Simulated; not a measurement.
Level of theory: DFT, r²SCAN, scalar-relativistic, collinear spin; plane waves to 500 eV with PAW datasets, Γ-centred 8×8×10 mesh, 0.05 eV Gaussian smearing. The datasets are the program's generated set soft_2.

The calculation on XCo3B2, where X is one element, gave:

```
Space group                                           : Cmmm (No. 65)
Conventional cell                                     : a = 5.069 Å, b = 8.758 Å, c = 2.933 Å, α = 90.00°, β = 90.00°, γ = 90.00°
Volume                                                : 10.85 Å³/atom
Band gap                                              : zero (metallic)
Density of states at the Fermi level                  : 0.37 states/(eV·atom)
Magnetic state                                        : ferrimagnetic
Site spin moments                                     : X 7.08; Co 0.56, -0.62 μB
Spin moment of the cell                               : 6.63 μB
Bader charges                                         : X 1.44; Co -0.16, -0.15; B -0.49 e
f electrons (orthogonalised atomic orbitals)          : X 7.08
Formation energy from the elements (0 K, uncorrected) : -0.38 eV/atom
Bulk modulus (Birch–Murnaghan)                        : 203 GPa
Pressure derivative B0′                               : 4.8
```

Sites: X on 2a, Co on 2c, Co on 4f, B on 4i.

Task: Which element is X?
A. Dy
B. Tb
C. Gd
D. Eu

Result: C. X is Gd, so the compound is GdCo3B2.

The chain of runs began from a cell as deposited in COD, expanded in volume.

Without a U the 4f levels of Gd lie too near the Fermi level, so their share of the states there, and what hangs on it, is overstated. These numbers lack spin–orbit coupling. The run wasn't fully tested for a lower electronic state. Site moments are of spin, integrated over atomic spheres.

Timing: 6 of the runs behind this (inputs of 6 atoms) took 40 to 86 s of wall time each (median 64 s), on 4 threads of AMD EPYC 9B45 (Zen 5). Launch command: `dft run input.yaml --threads 4 --pin off --max-ram 8192MiB --backend cpu --events-out ev --progress --plain --runs-dir out`. The hosts were shared, and the program was a development build.
